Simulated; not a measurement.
**CaF2 with Li replacing Ca: which input changes reach the field gradients?**

Cell: a supercell of CaF2 (fluorite type, Fm-3m) built from a computed structure from the Materials Project (it need not be an observed phase), with all atoms left at the host's positions.

Space group Fm-3m (No. 225); a = 11.0321 Å.

```csv
site,Wyckoff,site symmetry,x,y,z
Li,4a,m-3m,0.0000,0.0000,0.0000
Ca2,24d,m.mm,0.2500,0.2500,0.0000
Ca8,4b,m-3m,0.5000,0.5000,0.5000
F9,32f,.3m,0.3750,0.3750,0.3750
F12,32f,.3m,0.8750,0.6250,0.6250
```

One atom of each set is listed; the run and its k-mesh use a cell of 24 atoms with edges of 7.80, 7.80, 7.80 Å.

Reference run. The numbers come from a DFT calculation (PBE, plane waves and PAW, scalar-relativistic, 420 eV cutoff, Γ-centred 3×3×3 k-points, Fermi–Dirac smearing 0.01 eV, cell charge -1).

It gives V_zz (10²¹ V/m²) Ca2 -0.73 (η 0.83), F12 -0.62 (η 0.00), among others. Each of these runs changes the input as listed (caps on SCF iterations aside):

A. basis.ecutrho_ratio: not typed → 9; scf.initial_density.chi_scale: not typed → 0.0
B. crystal.symmetry: not typed → {detect: false}; hamiltonian.dispersion: not typed → d3bj

Problem. Which of these changes matter for the gradients?

Solution. 

```
run  Ca2 V_zz (η)  F12 V_zz (η)  largest change of a gradient tensor, all atoms       note
  A  -0.73 (0.83)  -0.62 (0.00)                                            0.00  converged
  B  -0.73 (0.83)  -0.62 (0.00)                                            0.00  converged
```

None of them moves a gradient tensor by more than 0.01.

On the reference run: The defect repeats with the cell of 24 atoms, so it feels its images: sites between two images don't show the values beside a lone defect, and zeros or small values of η there can come from the images' arrangement. A uniform background compensates the cell's charge. The neighbours have not yet relaxed around the defect (largest force 0.31 eV/Å), so a real crystal will differ.

Time and hardware: 3 timed runs behind this (inputs of 24 atoms) took 18 to 82 s of wall time each, on one thread of Arm Neoverse V2. Launch command: `dft run input.yaml --threads 1 --pin off --max-ram 2560MiB --backend cpu --events-out ev --progress --plain --runs-dir out`. The machines were shared, so the times are rough. The program was a development build.
